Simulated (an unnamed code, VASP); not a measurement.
**Two plane-wave programs on Li**

```
Li
1.0
     0.00000    2.15076    2.19933
     2.15076    0.00000    2.19933
     2.15076    2.15076    0.00000
Li
1
Direct
  0.00000 0.00000 0.00000
```

Change from the starting cell: z stretched by +1.5 % at fixed volume, PAW files.

Alike in both runs: task electric field gradients; functional LDA; k mesh 16 × 16 × 16; occupations fermi-dirac, width 0.08 eV; no spin polarisation.

|  | VASP | unnamed code |
| --- | --- | --- |
| version | VASP 6.6.1 | unnamed code |
| potentials or method | VASP PAW LDA potentials, release 64 (Li_sv) | PAW with the unnamed code's default frozen-core files, scalar-relativistic |
| plane-wave cutoff (eV) | 520 | 420 |
| valence electrons in the cell | 3 | 3 |

```tsv
	VASP	unnamed code	unnamed code less VASP
Vzz of the field gradient on the site that differs most (V/Å²)	0.0	0.0	-0.01
```

How long it took:

|  | VASP | unnamed code |
| --- | --- | --- |
| wall time | not given | 1.8 s |
| run on | 1 core | 1 thread |
| processor | AMD EPYC 9R45 (Zen 5) | not recorded |
| launch command | `mpirun -np 1 vasp_std > vasp.out` | `dft run input.yaml --threads 1 --pin off --max-ram 2048MiB --backend cpu --events-out ev --progress --plain --runs-dir out` |

Each run was timed once on a shared host, so it is rough. A time includes anything else that the run computed. The unnamed code was a development build. These times show the scale of the cost.
